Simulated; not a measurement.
# Te2W (Pmn2_1): band structure with BLYP

Aim: the band structure of Te2W with BLYP.

Everything below comes from runs of the program. Logs are shortened: lines on timing, memory, paths and dates and some standing lists are left out, and cuts for length are marked.

## (1) Starting point

Symmetry: Pmn2_1, No. 31, orthorhombic system. Conventional cell: a = 3.496 Å, b = 6.282 Å, c = 14.070 Å, α = 90.00°, β = 90.00°, γ = 90.00°. Around W (site symmetry m) lie 6 Te at 2.71 to 2.82 Å and 2 W at 2.86 Å. W (site symmetry m) is surrounded by 6 Te at 2.71 to 2.82 Å and 2 W at 2.86 Å. Te (site symmetry m) is surrounded by 3 W at 2.71 to 2.72 Å. Te (site symmetry m) is surrounded by 3 W at 2.81 Å. Te (site symmetry m) is surrounded by 3 W at 2.71 Å. Te (site symmetry m) is surrounded by 3 W at 2.82 Å.

## (2) Band structure, BLYP

input.yaml

```yaml
crystal:
  lattice:
    - [3.496, 0.0, 0.0]
    - [0.0, 6.282, 0.0]
    - [0.0, 0.0, 14.07]
  atoms:
    - { symbol: W, position: [0.0, 0.9005, 0.5] }
    - { symbol: W, position: [0.5, 0.0995, 0.0] }
    - { symbol: W, position: [0.5, 0.5414, 0.5149] }
    - { symbol: W, position: [0.0, 0.4586, 0.0149] }
    - { symbol: Te, position: [0.5, 0.8002, 0.36] }
    - { symbol: Te, position: [0.0, 0.1998, 0.86] }
    - { symbol: Te, position: [0.0, 0.8517, 0.1107] }
    - { symbol: Te, position: [0.5, 0.1483, 0.6107] }
    - { symbol: Te, position: [0.5, 0.3559, 0.1551] }
    - { symbol: Te, position: [0.0, 0.6441, 0.6551] }
    - { symbol: Te, position: [0.0, 0.2941, 0.4035] }
    - { symbol: Te, position: [0.5, 0.7059, 0.9035] }
hamiltonian:
  xc: blyp
  pseudopotentials: { kind: paw }
kpoints:
  mp_grid: { grid: [8, 5, 2] }
  band_path:
    path:
      - [[0.0, 0.0, 0.0], [0.5, 0.0, 0.0], [0.5, 0.5, 0.0], [0.0, 0.5, 0.0], [0.0, 0.0, 0.0], [0.0, 0.0, 0.5], [0.5, 0.0, 0.5], [0.5, 0.5, 0.5], [0.0, 0.5, 0.5], [0.0, 0.0, 0.5]]
      - [[0.0, 0.5, 0.0], [0.0, 0.5, 0.5]]
      - [[0.5, 0.0, 0.5], [0.5, 0.0, 0.0]]
      - [[0.5, 0.5, 0.0], [0.5, 0.5, 0.5]]
    npoints: 10
scf:
  occupations: { method: fermi_dirac, width: 0.05 }
  n_extra_bands: 30
output:
  forces: true
  stress: true
  eigenvalues: true
  fatbands: false
  write_density: true
  write_potential: true
  elf: true
  volumetric_format: npy
```

Potentials or basis: built-in PAW.

Started as:

```bash
dft run input.yaml --threads 2 --pin off --max-ram 5120MiB --backend cpu --events-out ev --progress --plain --runs-dir out
```

Standard output:

```text
Warning: RAYON_NUM_THREADS=2 ignored (pool sized by the plan → 2); use --threads N
scf.n_extra_bands = 30 over 92 filled bands (N_el = 184.0): the run solves 122 bands
Engine: dft, aarch64-unknown-linux-gnu
Pseudopotentials: kind: paw
Pseudopotential: W, paw, valence charge 14, recommended cutoff 420 eV (normal), W.paw
Pseudopotential: Te, paw, valence charge 16, recommended cutoff 420 eV (normal), Te.paw
Functional definition: BLYP
  parameter beta = 0.0042
  parameter a = 0.04918
  parameter b = 0.132
  parameter c = 0.2533
  parameter d = 0.349
  exchange = b88_x(beta = beta)
  correlation = lyp_c(a = a, b = b, c = c, d = d)
Crystal: 12 atoms, lattice volume = 309.004 Å³
Basis set: ecut = 420 eV, 6041 PW (Γ), exchange–correlation on 48×90×192 points (8 copies of the dense FFT grid, shifted against one another)
Bands: 122, of which v1, the nominal top of the filled ones, is band 92 counted from 1 (91 counted from 0)
Symmetry: 4 space group operations
Space group: Pmn21 (ITA 31), of the structure as read, at distance tolerance 6.8e-5 Å
k-points: 30 of 80
Non-local potential: W, projectors of the file, l = 0: 3, l = 1: 2, l = 2: 2, l = 3: 1
Non-local potential: Te, projectors of the file, l = 0: 2, l = 1: 2, l = 2: 2, l = 3: 2
PAW form: soft (Blöchl's): semilocal exchange-correlation on the pseudo side does not see the compensation charge
PAW frozen core: W, regenerated for the run's functional, and the local potential with it (the file was generated under x = pbe(κ = 0.804, μ = 0.2195149727645171), c = pbe(β = 0.06672455060314922))
PAW frozen core: Te, regenerated for the run's functional, and the local potential with it (the file was generated under x = pbe(κ = 0.804, μ = 0.2195149727645171), c = pbe(β = 0.06672455060314922))
PAW one-centre angular grid: W, 590 points (default); XC on 64 Gauss nodes
PAW one-centre angular grid: Te, 590 points (default); XC on 64 Gauss nodes
Initial density: superposition of atomic densities (neutral atoms: chi_scale 0, normalization atom), corrected by the library's trained network
Initial wavefunctions: pseudopotential atomic-orbital guess
Functional: x = b88, c = lyp
SCF iter   1: F=—  HF=-97613.050520 eV  |F-HF|=—  |Δ(HF+E_count)|=         —  Δρ=7.86e-3  dr2=2.38e-1  ethr=1.77e-3  ⟨swp⟩=6.0  Hψ=15917  notcnv=0  defer=248
preconditioner: auto → LDOS  [metal: Δε(μ)=0.027 eV  Ē_g=9.134 eV  σ=0.050 eV  W_gap=0.14  n_scr=88 (ndim 8)  ℏωp=17.9 eV  f_vac=0.033  D(μ)=2.16/eV (n_scr^D=10)  β→1.0]
SCF iter   2: F=—  HF=-97613.072503 eV  |F-HF|=—  |Δ(HF+E_count)|=   2.20e-2  Δρ=4.82e-3  dr2=4.16e-1  ethr=1.30e-4  ⟨swp⟩=3.9  Hψ=7309  notcnv=0  defer=614
SCF iter   3: F=—  HF=-97613.041054 eV  |F-HF|=—  |Δ(HF+E_count)|=   3.14e-2  Δρ=3.80e-3  dr2=2.14e-1  ethr=1.30e-4  ⟨swp⟩=3.0  Hψ=5455  notcnv=0  defer=614
SCF iter   4: F=—  HF=-97613.017504 eV  |F-HF|=—  |Δ(HF+E_count)|=   2.35e-2  Δρ=1.25e-3  dr2=2.75e-2  ethr=1.16e-4  ⟨swp⟩=2.0  Hψ=3809  notcnv=0  defer=614
SCF iter   5: F=—  HF=-97613.013857 eV  |F-HF|=—  |Δ(HF+E_count)|=   3.65e-3  Δρ=2.89e-4  dr2=1.34e-3  ethr=1.49e-5  ⟨swp⟩=2.0  Hψ=3793  notcnv=0  defer=614
SCF iter   6: F=—  HF=-97613.013696 eV  |F-HF|=—  |Δ(HF+E_count)|=   1.61e-4  Δρ=6.57e-5  dr2=4.29e-5  ethr=7.30e-7  ⟨swp⟩=2.0  Hψ=3936  notcnv=0  defer=614
SCF iter   7: F=—  HF=-97613.013792 eV  |F-HF|=—  |Δ(HF+E_count)|=   9.65e-5  Δρ=2.12e-5  dr2=2.52e-6  ethr=2.33e-8  ⟨swp⟩=1.8  Hψ=3933  notcnv=0  defer=614
SCF iter   8: F=-97613.013793 eV  HF=-97613.013793 eV  |F-HF|=3.47e-8  |Δ(HF+E_count)|=   3.07e-7  Δρ=4.91e-6  dr2=6.10e-8  ethr=5.43e-11  ⟨swp⟩=16.8  Hψ=31925  notcnv=0
SCF 1 converged in 8 iterations: F = -97613.013793 eV  dr2 = 6.10e-8
NSCF: frozen V_eff on 124 k-points
SCF converged after 8 iterations
Free energy (F): -97613.013793 eV
Harris-Foulkes:  -97613.013793 eV  (|F-HF|=3.47e-8)
Internal energy: -97612.994315 eV  (E = F + TS)
E sigma→0 (E₀):  -97613.004054 eV
Entropy (-TS):   -0.019478 eV (-1.623 meV/atom)
Fermi energy:    13.044440 eV
--- Per-component energies (eV) ---
  E_band       = -2412.587796
  E_kinetic    = 3268.913314
  E_local      = -14801.678522  (includes V_loc(G=0)·N_el)
  E_nonlocal   = -2489.693024
  E_hartree    = 8444.112514
  E_xc         = -2036.605705
  E_vxc        = -1753.853875  (∫ρ·V_xc dr)
  E_paw        = -71817.307290  (= ΣΔE_a)
  E_vpaw       = -3524.511122  (= ΣTr[D̂ρ^β])
  E_aug_tail   = -0.001860  (compensation charges beyond the density's cutoff)
  E_ewald      = -18181.272996
  E_core_change = 0.539254  (= ΣΔE_core)
  E_smearing   = -0.019478  (= −TS)
  E_closure    = 0.000000  (closes the sum)
  Σ components = -97613.013793   (vs F -97613.013793, Δ=0.00e0)
--- Forces (eV/Å), atoms counted from 1 ---
  atom   1  W      0.00000000    -0.02189426    -0.03195926
  atom   2  W      0.00000000     0.02189426    -0.03195926
  atom   3  W      0.00000000     0.06174485     0.02196183
  atom   4  W      0.00000000    -0.06174485     0.02196183
  atom   5  Te     0.00000000     0.06941728    -0.60103579
  atom   6  Te     0.00000000    -0.06941728    -0.60103579
  atom   7  Te     0.00000000     0.04102965     0.42107235
  atom   8  Te     0.00000000    -0.04102965     0.42107235
  atom   9  Te     0.00000000     0.07206844     0.56437283
  atom  10  Te     0.00000000    -0.07206844     0.56437283
  atom  11  Te     0.00000000     0.01411976    -0.37440909
  atom  12  Te     0.00000000    -0.01411976    -0.37440909
  max |Σ_I F_I| component: 5.75e-6 eV/Å
--- Stress (GPa, compression-positive) ---
        8.762962       0.000000       0.000000
        0.000000       8.471413       0.000000
        0.000000       0.000000       8.098405
  P = ⅓ Tr σ = 8.4443 GPa (84.443 kbar)
--- Band table (eV; the first three rows and the last of 30) ---
  k-point 0: bands = ["-61.0810", "-61.0810", "-61.0469", "-61.0469", "-25.5003", "-25.5003", "-25.4822", "-25.4822", "-25.4055", "-25.4055", "-25.3023", "-25.3023", "-25.3003", "-25.3003", "-25.1032", "-25.1031", "-23.9208", "-23.9204", "-23.9111", "-23.9108", "-23.9036", "-23.9035", "-23.8958", "-23.8958", "-23.8891", "-23.8889", "-23.8769", "-23.8769", "-23.8686", "-23.8673", "-23.8612", "-23.8612", "-23.8539", "-23.8538", "-23.8457", "-23.8444", "-23.7464", "-23.7464", "-23.7381", "-23.7381", "-23.7311", "-23.7310", "-23.7223", "-23.7222", "-23.6850", "-23.6850", "-23.6735", "-23.6734", "-23.6411", "-23.6410", "-23.6377", "-23.6376", "-23.6332", "-23.6331", "-23.6261", "-23.6261", "-0.3870", "-0.1441", "0.6632", "1.0758", "1.6170", "1.7909", "1.8012", "1.9869", "6.7993", "6.8772", "7.0945", "7.8766", "8.0264", "8.3336", "8.7001", "8.7972", "9.4784", "10.3017", "10.3821", "10.4328", "10.4472", "10.4707", "10.6496", "11.0098", "11.2601", "11.2642", "11.5684", "11.8200", "12.0720", "12.2416", "12.4010", "12.5248", "12.7045", "12.9154", "12.9355", "13.0238", "13.9018", "14.0664", "14.0755", "14.2179", "14.2461", "15.0484", "15.0631", "15.3247", "15.4305", "15.7114", "16.1889", "16.2488", "16.3072", "16.5558", "16.6353", "16.7473", "17.2699", "17.4814", "17.6495", "18.0036", "18.7362", "18.9493", "19.6124", "19.9791", "20.0913", "20.4095", "20.6731", "20.7916", "21.0765", "21.5816"]
  k-point 1: bands = ["-61.0810", "-61.0810", "-61.0469", "-61.0469", "-25.5003", "-25.5003", "-25.4822", "-25.4822", "-25.4055", "-25.4055", "-25.3023", "-25.3023", "-25.3003", "-25.3003", "-25.1032", "-25.1032", "-23.9206", "-23.9206", "-23.9110", "-23.9110", "-23.9035", "-23.9035", "-23.8958", "-23.8958", "-23.8890", "-23.8890", "-23.8769", "-23.8769", "-23.8680", "-23.8680", "-23.8612", "-23.8612", "-23.8539", "-23.8539", "-23.8450", "-23.8450", "-23.7464", "-23.7464", "-23.7381", "-23.7381", "-23.7311", "-23.7311", "-23.7223", "-23.7223", "-23.6850", "-23.6850", "-23.6734", "-23.6734", "-23.6410", "-23.6410", "-23.6377", "-23.6377", "-23.6331", "-23.6331", "-23.6261", "-23.6261", "-0.2851", "-0.2851", "0.8901", "0.8901", "1.6489", "1.6489", "1.9460", "1.9460", "6.9586", "6.9586", "7.2532", "7.2532", "8.1330", "8.1330", "8.8631", "8.8631", "10.0337", "10.0337", "10.3403", "10.3403", "10.4590", "10.4590", "10.7859", "10.7859", "11.2882", "11.2882", "11.6195", "11.6195", "12.2751", "12.2751", "12.3282", "12.3282", "12.9040", "12.9040", "12.9584", "12.9584", "13.9460", "13.9460", "14.1467", "14.1467", "14.6776", "14.6776", "15.2312", "15.2312", "15.3693", "15.3693", "16.4101", "16.4101", "16.4932", "16.4932", "16.5956", "16.5956", "17.5251", "17.5251", "17.7177", "17.7177", "18.9357", "18.9357", "19.6524", "19.6524", "19.9166", "19.9166", "21.1237", "21.1237", "21.6016", "21.6016"]
  k-point 2: bands = ["-61.0810", "-61.0810", "-61.0469", "-61.0469", "-25.5017", "-25.5016", "-25.4823", "-25.4823", "-25.4055", "-25.4055", "-25.3018", "-25.3018", "-25.3001", "-25.3001", "-25.1013", "-25.1013", "-23.9207", "-23.9203", "-23.9111", "-23.9108", "-23.9035", "-23.9034", "-23.8959", "-23.8958", "-23.8891", "-23.8889", "-23.8769", "-23.8769", "-23.8685", "-23.8673", "-23.8612", "-23.8612", "-23.8539", "-23.8538", "-23.8455", "-23.8443", "-23.7465", "-23.7465", "-23.7382", "-23.7382", "-23.7312", "-23.7311", "-23.7224", "-23.7223", "-23.6850", "-23.6849", "-23.6735", "-23.6734", "-23.6414", "-23.6413", "-23.6378", "-23.6377", "-23.6338", "-23.6338", "-23.6263", "-23.6262", "-0.2523", "-0.0092", "0.7320", "1.0812", "1.3408", "1.5111", "1.7553", "1.9602", "6.6610", "7.1013", "7.7239", "7.9233", "8.2794", "8.3914", "8.6234", "8.9707", "9.5584", "10.0039", "10.3544", "10.4156", "10.5649", "10.5789", "10.6732", "10.6893", "11.1132", "11.1768", "11.6210", "11.7883", "12.0564", "12.1840", "12.2965", "12.3932", "12.6374", "12.6767", "12.7594", "12.9375", "13.6359", "13.8190", "13.9289", "14.0209", "14.3425", "14.9129", "15.0312", "15.5606", "15.6687", "15.6763", "16.1878", "16.3518", "16.4634", "16.5150", "16.7432", "16.7803", "17.2071", "17.4546", "17.8459", "18.4665", "18.9232", "19.0434", "19.7652", "20.1025", "20.1525", "20.4668", "20.8428", "20.8730", "21.5931", "21.7460"]
  k-point 29: bands = ["-61.0622", "-61.0622", "-61.0617", "-61.0617", "-25.5673", "-25.5673", "-25.5624", "-25.5624", "-25.3829", "-25.3829", "-25.3797", "-25.3797", "-25.1763", "-25.1763", "-25.1750", "-25.1750", "-23.9074", "-23.9074", "-23.9038", "-23.9038", "-23.8981", "-23.8981", "-23.8953", "-23.8953", "-23.8857", "-23.8857", "-23.8794", "-23.8794", "-23.8576", "-23.8576", "-23.8551", "-23.8551", "-23.8499", "-23.8499", "-23.8487", "-23.8487", "-23.7306", "-23.7306", "-23.7253", "-23.7253", "-23.7223", "-23.7223", "-23.7171", "-23.7171", "-23.6874", "-23.6874", "-23.6810", "-23.6810", "-23.6400", "-23.6400", "-23.6333", "-23.6333", "-23.6331", "-23.6331", "-23.6271", "-23.6271", "1.7424", "1.7424", "1.8196", "1.8196", "2.2041", "2.2041", "2.2203", "2.2203", "6.8665", "6.8665", "6.9098", "6.9098", "8.1226", "8.1226", "8.1614", "8.1614", "9.2568", "9.2568", "9.4677", "9.4677", "10.1499", "10.1499", "10.4140", "10.4140", "10.5627", "10.5627", "10.7778", "10.7778", "11.1347", "11.1347", "11.1864", "11.1864", "11.8798", "11.8798", "11.9418", "11.9418", "14.3429", "14.3429", "14.4314", "14.4314", "14.8832", "14.8832", "15.0060", "15.0060", "15.2627", "15.2627", "15.5997", "15.5997", "16.5248", "16.5248", "16.8772", "16.8772", "17.1445", "17.1445", "17.3156", "17.3156", "18.2438", "18.2438", "18.4976", "18.4976", "19.4135", "19.4135", "19.7894", "19.7894", "20.2594", "20.2594"]
```

Run time: 4.7 min. Hardware: 2 threads of Arm Neoverse V1, shared host; peak memory 2.6 GiB.

Results:

```yaml
Free_energy: -97613.0138 eV
Pressure: 8.4 GPa
Largest_force: 0.605 eV/Å
Band_gap_on_the_k_mesh: none (metal or under the smearing width)
```

Forces on the atoms (eV/Å):
```
W    0.000 -0.022 -0.032
W    0.000  0.022 -0.032
W    0.000  0.062  0.022
W    0.000 -0.062  0.022
Te   0.000  0.069 -0.601
Te   0.000 -0.069 -0.601
Te   0.000  0.041  0.421
Te   0.000 -0.041  0.421
Te   0.000  0.072  0.564
Te   0.000 -0.072  0.564
Te   0.000  0.014 -0.374
Te   0.000 -0.014 -0.374
```

Levels at the corners of the path, in eV from the Fermi level:
```
point  band 88  band 89  band 90  band 91  band 92  band 93  band 94  band 95  band 96  band 97
    Γ    -0.52    -0.34    -0.13    -0.11    -0.02     0.86     1.02     1.03     1.17     1.20
    X    -1.71    -1.63    -1.63    -1.59    -1.59     1.37     1.37     1.50     1.50     1.57
    S    -1.83    -1.08    -1.08    -1.04    -1.04     1.34     1.34     1.35     1.35     2.00
    Y    -0.90    -0.89    -0.89    -0.73    -0.64     0.28     0.32     0.67     0.73     1.61
    Γ    -0.52    -0.34    -0.13    -0.11    -0.02     0.86     1.02     1.03     1.17     1.20
    Z    -0.72    -0.14    -0.14    -0.09    -0.09     0.90     0.90     1.10     1.10     1.63
    U    -1.80    -1.64    -1.64    -1.54    -1.54     1.33     1.33     1.47     1.47     1.60
    R    -1.82    -1.09    -1.09    -1.03    -1.03     1.31     1.31     1.37     1.37     1.90
    T    -0.91    -0.89    -0.89    -0.57    -0.57     0.32     0.32     0.69     0.69     1.52
    Z    -0.72    -0.14    -0.14    -0.09    -0.09     0.90     0.90     1.10     1.10     1.63
    Y    -0.90    -0.89    -0.89    -0.73    -0.64     0.28     0.32     0.67     0.73     1.61
    T    -0.91    -0.89    -0.89    -0.57    -0.57     0.32     0.32     0.69     0.69     1.52
    U    -1.80    -1.64    -1.64    -1.54    -1.54     1.33     1.33     1.47     1.47     1.60
    X    -1.71    -1.63    -1.63    -1.59    -1.59     1.37     1.37     1.50     1.50     1.57
    S    -1.83    -1.08    -1.08    -1.04    -1.04     1.34     1.34     1.35     1.35     2.00
    R    -1.82    -1.09    -1.09    -1.03    -1.03     1.31     1.31     1.37     1.37     1.90
```

Caveat: spin-orbit coupling is left out, which moves the levels of the heavy elements; this functional lacks dispersion, which binds the layers, so the pressure and a relaxed spacing across them are unreliable; the PAW data sets come from PBE, with cores solved anew for the run's functional, which leaves a small shift of forces and pressure.
